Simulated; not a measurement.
# ZrAg: one input, then a changed one

The cell is the one relaxed in the Materials Project (mp-11239), not relaxed further here; entries there can be hypothetical.

First run: DFT, LDA, all-electron LAPW, scalar-relativistic.

Command: `dft run input.yaml --threads 1 --pin off --max-ram 4096MiB --backend cpu --events-out ev --progress --plain --runs-dir out` The run took 3.1 min on 1 thread of Arm Neoverse V2, on a shared host.

```yaml
crystal:
  lattice:
    - [3.48253366, 0.0, 0.0]
    - [0.0, 3.48253366, 0.0]
    - [0.0, 0.0, 6.60140956]
  atoms:
    - { symbol: Zr, position: [0.5, 0.0, 0.14387508] }
    - { symbol: Zr, position: [0.0, 0.5, 0.85612492] }
    - { symbol: Ag, position: [0.5, 0.0, 0.61358649] }
    - { symbol: Ag, position: [0.0, 0.5, 0.38641351] }
kpoints:
  mp_grid: { grid: [11, 11, 6] }
  band_path:
    path:
      - [0.0, 0.0, 0.0]
      - [0.0, 0.5, 0.0]
      - [0.5, 0.5, 0.0]
      - [0.0, 0.0, 0.0]
      - [0.0, 0.0, 0.5]
      - [0.0, 0.5, 0.5]
      - [0.5, 0.5, 0.5]
      - [0.0, 0.0, 0.5]
      - [0.0, 0.5, 0.0]
    npoints: 14
scf:
  occupations: { method: fermi_dirac, width: 0.05 }
hamiltonian:
  xc: lda
  pseudopotentials: { kind: all_electron, lapw: { basis_error: 0.0005 } }
output:
  forces: true
  stress: true
  eigenvalues: true
  populations: true
  dos: { projected: true, de: 0.2, e_range: [-14, 8] }
```

Result: converged; pressure -7.16 GPa; largest force 0.138 eV/Å; no gap on the k mesh; 11 SCF iterations.

The input is then changed:

```diff
@@ -24,5 +24,5 @@
     npoints: 14
 scf:
-  occupations: { method: fermi_dirac, width: 0.05 }
+  occupations: { method: gaussian, width: 0.15 }
 hamiltonian:
   xc: lda
@@ -33,4 +33,3 @@
   eigenvalues: true
   populations: true
-  dos: { projected: true, de: 0.2, e_range: [-14, 8] }
```

(1) What does the second run give?

## Answers

(1) It converged; energy at zero smearing +0.1 meV/atom from the first run; pressure -7.15 GPa; largest force 0.142 eV/Å; no gap on the k mesh; 11 SCF iterations.
